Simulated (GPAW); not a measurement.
Wanted: an ASE script for a GPAW 26.7.0 run.

| Property | Result |
| --- | --- |
| Task | equation of state |
| Functional | PBE |
| Potentials or basis | GPAW PAW data sets (gpaw-data 1.2.1) |
| Basis | fd |
| Grid spacing | 0.16 Å |
| k mesh | 6 × 6 × 6 |
| Occupations | fermi-dirac, width 0.05 eV |
| Spin | no spin polarisation |
| Maxiter | 150 |
| Eos scales | [0.94, 0.96, 0.98, 1.0, 1.02, 1.04, 1.06] |

Crystal: InTe.

```
CELL_PARAMETERS angstrom
0.00000 3.08000 3.08000
3.08000 0.00000 3.08000
3.08000 3.08000 0.00000
ATOMIC_POSITIONS crystal
Te 0.50000 0.50000 0.50000
In 0.00000 0.00000 0.00000
```

One way to write it, as run:

run.py

```python
from ase.eos import EquationOfState
from ase.io import Trajectory
from ase.spacegroup import crystal
from ase.units import GPa
from gpaw import GPAW

# Te 4b
# In 4a
atoms = crystal(['Te', 'In'],
                basis=[[0.5, 0.0, 0.0],
                       [0.0, 0.0, 0.0]],
                spacegroup=225, setting=1,  # Fm-3m
                cellpar=[6.16, 6.16, 6.16, 90.0, 90.0, 90.0],
                primitive_cell=True)

traj = Trajectory('eos.traj', 'w')
volumes, energies = [], []
for x in [0.94, 0.96, 0.98, 1.0, 1.02, 1.04, 1.06]:
    a = atoms.copy()
    a.set_cell(atoms.cell * x**(1 / 3), scale_atoms=True)
    calc = GPAW(mode='fd',
                h=0.16,
                xc='PBE',
                kpts={'size': (6, 6, 6), 'gamma': True},
                occupations={'name': 'fermi-dirac', 'width': 0.05},
                nbands=18,
                convergence={'density': 1e-05, 'energy': 1e-05},
                maxiter=150,
                txt=f'eos-{x:.2f}.txt')
    a.calc = calc
    energies.append(a.get_potential_energy(force_consistent=True))
    volumes.append(a.get_volume())
    calc.write(f'eos-{x:.2f}.gpw')
    traj.write(a)
    print(f'{x:.2f} {volumes[-1]:10.4f} A^3 {energies[-1]:14.6f} eV', flush=True)

v0, e0, B = EquationOfState(volumes, energies, eos='birchmurnaghan').fit()
print(f'V0 = {v0:.4f} A^3, E0 = {e0:.6f} eV, B0 = {B / GPa:.2f} GPa')
```

Potentials or basis: GPAW PAW data sets (gpaw-data 1.2.1), fd.

Command:

```sh
$ OMP_NUM_THREADS=1 python run.py
```

It gave:

```json
{
  "Equilibrium volume": "outside the volumes run"
}
```

It took 3.2 min on 1 thread of Intel(R) Xeon(R) Platinum 8488C (Sapphire Rapids) (shared host), peak memory 0.67 GiB.
